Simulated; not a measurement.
## Energy ranking of TeI structures

The calculation used an electronic-structure code, DFT PBE, scalar-relativistic, plane waves, PAW. Settings: cutoff 420 eV, Γ-centred meshes no coarser than 0.19 Å⁻¹ for metals and 0.3 Å⁻¹ for insulators (2π included), Gaussian smearing.

Temperature and zero-point effects are left out. Only the structures computed here compete, so a lower one can exist. The k mesh leaves about 4 meV/atom of noise in metals. No dispersion correction is applied, so the spacing between layers, chains or molecules is poorly fixed, and with it the volume and density (TeI C2/m, TeI P-1). Spin–orbit coupling is left out. No run is spin-polarised.

| # | started from | space group | atoms | V (Å³/atom) | ΔE (meV/atom) | gap on mesh (eV) |
| --- | --- | --- | --- | --- | --- | --- |
| 1 | database cell | C2/m (No. 12) | 8 | 47.8 | 0 | 0.99 |
| 2 | database cell | C2/m (No. 12) | 8 | 46.5 | 0 | 0.93 |
| 3 | database cell | P-1 (No. 2) | 16 | 49.5 | 15 | 0.93 |
| 4 | CuPt (L1_1) type, changed | Fm-3m (No. 225) | 2 | 36.6 | 433 | 0.00 |
| 5 | sites of a reported LiPd cell | P-6m2 (No. 187) | 2 | 32.8 | 490 | 0.00 |

The first two are tied within the noise. The first: Space group C2/m (No. 12), monoclinic, a = 18.094 Å, b = 4.276 Å, c = 12.562 Å, β = 128.1°. Around Te on Wyckoff site i (2 atoms of the primitive cell) lie 1 I at 2.81 Å, 2 Te at 2.97 Å and 1 Te at 3.26 Å; Te on Wyckoff site i (2 atoms of the primitive cell) has 2 Te at 2.97 Å, 2 I at 3.11 Å and 1 Te at 3.26 Å; I on Wyckoff site i (2 atoms of the primitive cell) has 2 Te at 3.11 Å; around I on Wyckoff site i (2 atoms of the primitive cell) lie 1 Te at 2.81 Å. Its energy against the elements is -0.078 eV/atom. Formation energies are uncorrected and refer to the lowest elemental structures computed at the same level.

```cif
data_structure
_symmetry_space_group_name_H-M 'C2/m'
_symmetry_Int_Tables_number 12
_cell_length_a 18.0944
_cell_length_b 4.2759
_cell_length_c 12.5624
_cell_angle_alpha 90.000
_cell_angle_beta 128.081
_cell_angle_gamma 90.000
_cell_volume 765.07
loop_
_atom_site_label
_atom_site_type_symbol
_atom_site_symmetry_multiplicity
_atom_site_Wyckoff_symbol
_atom_site_fract_x
_atom_site_fract_y
_atom_site_fract_z
_atom_site_occupancy
Te1 Te 4 i 0.89112 0.00000 0.12446 1
Te2 Te 4 i 0.80628 0.50000 0.18271 1
I1 I 4 i 0.70669 0.00000 0.23429 1
I2 I 4 i 0.06673 0.00000 0.38258 1
```

The second: Space group C2/m (No. 12), monoclinic, a = 17.411 Å, b = 4.277 Å, c = 13.054 Å, β = 130.0°. Te on Wyckoff site i (2 atoms of the primitive cell) has 2 Te at 2.97 Å, 2 I at 3.11 Å and 1 Te at 3.27 Å; Te on Wyckoff site i (2 atoms of the primitive cell) has 1 I at 2.81 Å, 2 Te at 2.97 Å and 1 Te at 3.27 Å; I on Wyckoff site i (2 atoms of the primitive cell) is coordinated by 2 Te at 3.11 Å; I on Wyckoff site i (2 atoms of the primitive cell) is coordinated by 1 Te at 2.81 Å.

Cost: 10 of the runs behind this (inputs of 2 to 16 atoms) took 10 s to 5.1 min of wall time each (median 2 min), on 1 to 4 threads of various Arm Neoverse and Intel Xeon processors (where recorded). Launch command of the longest: `dft run input.yaml --threads 1 --pin off --max-ram 2560MiB --backend cpu --events-out ev --progress --plain --runs-dir out`. Some hosts were shared with other jobs. The program was a development build.
